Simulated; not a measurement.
## YVO4: gradients before and after relaxing the atoms

Start: a structure deposited in the COD, atoms as given.

```cif
data_YVO4
_symmetry_space_group_name_H-M 'I4_1/amd:1'
_symmetry_Int_Tables_number 141
_cell_length_a 7.1200
_cell_length_b 7.1200
_cell_length_c 6.2890
_cell_angle_alpha 90.000
_cell_angle_beta 90.000
_cell_angle_gamma 90.000
loop_
_atom_site_label
_atom_site_type_symbol
_atom_site_symmetry_multiplicity
_atom_site_Wyckoff_symbol
_atom_site_fract_x
_atom_site_fract_y
_atom_site_fract_z
Y Y 4 a 0.0000 0.5000 0.2500
V V 4 b 0.0000 0.0000 0.5000
O O 16 h 0.0000 0.1852 0.3251
```

One atom of each set is listed; the run and its k-mesh use a cell of 12 atoms with edges of 5.94, 5.94, 5.94 Å.

All values are calculated (DFT, PBE, plane waves and PAW, scalar-relativistic, 420 eV cutoff, Γ-centred 5×5×5 k-points, Fermi–Dirac smearing 0.02 eV), not measured.

The largest force at the start is 0.18 eV/Å. Relaxing the ions at fixed cell moves them by 0.005 Å at most (atom 12, O) and 0.004 Å rms. End positions:

Y (0.0000, 0.5000, 0.2500)
V (0.0000, 0.0000, 0.5000)
O (0.0000, 0.1851, 0.3259)

```csv
site,moved (Å),first shell before,first shell after,V_zz before (10²¹ V/m²),η before
Y,0.000,8 O at 2.29–2.43 Å,8 O at 2.29–2.44 Å,4.75,0.00
V,0.000,4 O at 1.72 Å,4 O at 1.71 Å,-3.94,0.00
O,0.005,1 V at 1.72 Å,1 V at 1.71 Å,1.81,0.95
```

**Question.** How do the gradients change?

**Answer.** 

```json
{"site": "Y", "V_zz after": "4.75", "η after": "0.00", "change of V_zz": "0.00"}
{"site": "V", "V_zz after": "-3.84", "η after": "0.00", "change of V_zz": "+0.10"}
{"site": "O", "V_zz after": "1.78", "η after": "0.99", "change of V_zz": "-0.03"}
```

The largest change of V_zz is on V, from -3.94 to -3.84. In per cent, |V_zz| changes by 0 on Y, -2 on V, -2 on O (all sites that start above 0.5).

Without spin–orbit coupling (the program notes it for Y) the gradients can shift by some per cent, and by up to a factor of two, as the program warns.

Cost: of two timed runs behind this (inputs of 12 atoms), the shorter needed 17 s of wall time and the longer 34 s, on one thread of Arm Neoverse V1. Launch command: `dft run input.yaml --threads 1 --pin off --max-ram 2560MiB --backend cpu --events-out ev --progress --plain --runs-dir out`. The hosts were shared with other jobs. The program was a development build.
